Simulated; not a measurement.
Varying the input for CuNiAu

The reference input for the program (plane-wave DFT with PAW):

```yaml
crystal:
  lattice:
    - [2.7458229106, 0.0, 0.0]
    - [-1.3729114553, 2.3779523948, 0.0]
    - [0.0, 0.0, 6.3409791168]
  atoms:
    - { symbol: Cu, position: [0.0, 0.0, 0.350923] }
    - { symbol: Ni, position: [0.66666667, 0.33333333, 0.651221], spin: 2.0 }
    - { symbol: Au, position: [0.33333333, 0.66666667, 0.997856] }
basis:
  ecutwfc: 420
kpoints:
  mp_grid: { grid: [6, 6, 2] }
hamiltonian:
  xc: pbe
scf:
  occupations: { method: gaussian, width: 0.1 }
  lower_state_search: "off"
output:
  forces: true
  stress: true
  eigenvalues: true
  populations: true
magnetization:
  spin_polarized: true
```

Command:

```bash
dft run input.yaml --threads 1 --pin off --max-ram 1331MiB --backend cpu --events-out ev --progress --plain --runs-dir out
```

The run converges in 25 SCF iterations on 14 irreducible k-points: pressure 0.56 GPa, largest force 0.049 eV/Å, no gap, cell moment 0.00 μB. It warns that the starting moments were lost.

The inputs are trials, many of them unsound on purpose. Their numbers show the effect of the settings and aren't properties of the material. Each trial's input is given as a difference from the reference's; energies are extrapolated to zero smearing where there is one, and pressure is positive in compression. Charged cells sit in a uniform background, and their pressures hang on that convention.

Trial 1:

```diff
 crystal:
   atoms:
-    - { symbol: Ni, position: [0.66666667, 0.33333333, 0.651221], spin: 2.0 }
+    - { symbol: Ni, position: [0.6666666667, 0.3333333333, 0.651221] }
+  symmetry: { detect: false }
 kpoints:
-  mp_grid: { grid: [6, 6, 2] }
+  mp_grid: { kspacing: 1.0 }
 scf:
-  occupations: { method: gaussian, width: 0.1 }
-  lower_state_search: "off"
+  occupations: { method: fermi_dirac, width: "0.1 eV/atom" }
+  max_iter: 85
 output:
-  populations: true
-magnetization:
-  spin_polarized: true
```

How does this run end?

The program refuses the input:

```text
Error: YAML parse error: error: line 18 column 46: unknown unit factor `eV/atom`
```

Next try, with these keys changed back:

```diff
 scf:
-  occupations: { method: fermi_dirac, width: "0.1 eV/atom" }
+  occupations: { method: gaussian, width: 0.1 }
```

The run converges in 11 SCF iterations on 5 irreducible k-points: energy 9.57 meV per atom below the reference, pressure 0.64 GPa, largest force 0.114 eV/Å, no gap.

Trial 2 (volume scaled):

```diff
 crystal:
   lattice:
-    - [2.7458229106, 0.0, 0.0]
-    - [-1.3729114553, 2.3779523948, 0.0]
-    - [0.0, 0.0, 6.3409791168]
+    - [2.6111912079, 0.0, 0.0]
+    - [-1.305595604, 2.2613579202, 0.0]
+    - [0.0, 0.0, 6.0300716612]
   atoms:
-    - { symbol: Ni, position: [0.66666667, 0.33333333, 0.651221], spin: 2.0 }
+    - { symbol: Ni, position: [0.6666666667, 0.3333333333, 0.651221] }
 basis:
-  ecutwfc: 420
+  ecutwfc: "30 Ry"
+  ecutrho_ratio: 4
+  precision: f64
 kpoints:
-  mp_grid: { grid: [6, 6, 2] }
+  mp_grid: { kspacing: 1.1 }
 hamiltonian:
+  hubbard: { sites: [{ species: Cu, l: d, u_eff: 2.6 }] }
 scf:
-  lower_state_search: "off"
 output:
-  populations: true
-magnetization:
-  spin_polarized: true
```

How does this run end?

The run converges in 17 SCF iterations on 3 irreducible k-points: pressure 36.67 GPa, largest force 0.320 eV/Å, no gap. It warns that the cutoff lies under the recommended one, 420 eV for these potentials; that the count of filled bands differs between k-points. Under a U the state reached may not be the lowest.

Trial 3:

```diff
 crystal:
   atoms:
-    - { symbol: Ni, position: [0.66666667, 0.33333333, 0.651221], spin: 2.0 }
+    - { symbol: Ni, position: [0.6666666667, 0.3333333333, 0.651221] }
 basis:
-  ecutwfc: 420
+  ecutwfc: "12 Ha"
 scf:
-  lower_state_search: "off"
 output:
-  populations: true
-magnetization:
-  spin_polarized: true
```

What happens?

The run converges in 8 SCF iterations on 14 irreducible k-points: energy 47.3 meV per atom above the reference, pressure 0.69 GPa, largest force 0.054 eV/Å, no gap. It warns that the cutoff lies under the recommended one, 420 eV for these potentials.

Trial 4 (volume scaled):

```diff
 crystal:
   lattice:
-    - [2.7458229106, 0.0, 0.0]
-    - [-1.3729114553, 2.3779523948, 0.0]
-    - [0.0, 0.0, 6.3409791168]
+    - [2.6897699802, 0.0, 0.0]
+    - [-1.3448849901, 2.3294091332, 0.0]
+    - [0.0, 0.0, 6.2115350585]
   atoms:
-    - { symbol: Ni, position: [0.66666667, 0.33333333, 0.651221], spin: 2.0 }
+    - { symbol: Ni, position: [0.6666666667, 0.3333333333, 0.651221] }
+total_charge: -2
 basis:
-  ecutwfc: 420
+  ecutrho_ratio: 12
 kpoints:
-  mp_grid: { grid: [6, 6, 2] }
+  mp_grid: { grid: [3, 3, 1] }
 hamiltonian:
-  xc: pbe
+  xc: pw92
 scf:
-  occupations: { method: gaussian, width: 0.1 }
-  lower_state_search: "off"
+  occupations: { method: fermi_dirac, width: "3000 K" }
+  n_extra_bands: 1
 output:
-  populations: true
-magnetization:
-  spin_polarized: true
```

What does the program give?

The run converges in 12 SCF iterations on 3 irreducible k-points: pressure -0.39 GPa (with the neutralising background of the charged cell), largest force 0.412 eV/Å, no gap.

Trial 5:

```diff
 crystal:
   atoms:
-    - { symbol: Ni, position: [0.66666667, 0.33333333, 0.651221], spin: 2.0 }
+    - { symbol: Ni, position: [0.6666666667, 0.3333333333, 0.651221] }
 basis:
-  ecutwfc: 420
+  ecutwfc: "17 Ry"
 scf:
-  lower_state_search: "off"
 output:
-  populations: true
-magnetization:
-  spin_polarized: true
```

What does the program give?

The run converges in 9 SCF iterations on 14 irreducible k-points: energy 4.19 eV per atom above the reference, pressure 17.82 GPa (unreliable at so low a cutoff), largest force 0.522 eV/Å (unreliable too), no gap. It warns that the cutoff lies under the recommended one, 420 eV for these potentials.

Time and hardware: 6 of the runs behind this (inputs of 3 atoms) took 3.6 to 7.8 s of wall time each (median 5.9 s), on one thread (processor not recorded). For example: PBE single point (4 runs), 3.6 to 7 s each; PBE+U single point, 7.8 s. This isn't a like-for-like benchmark. The program was a development build.
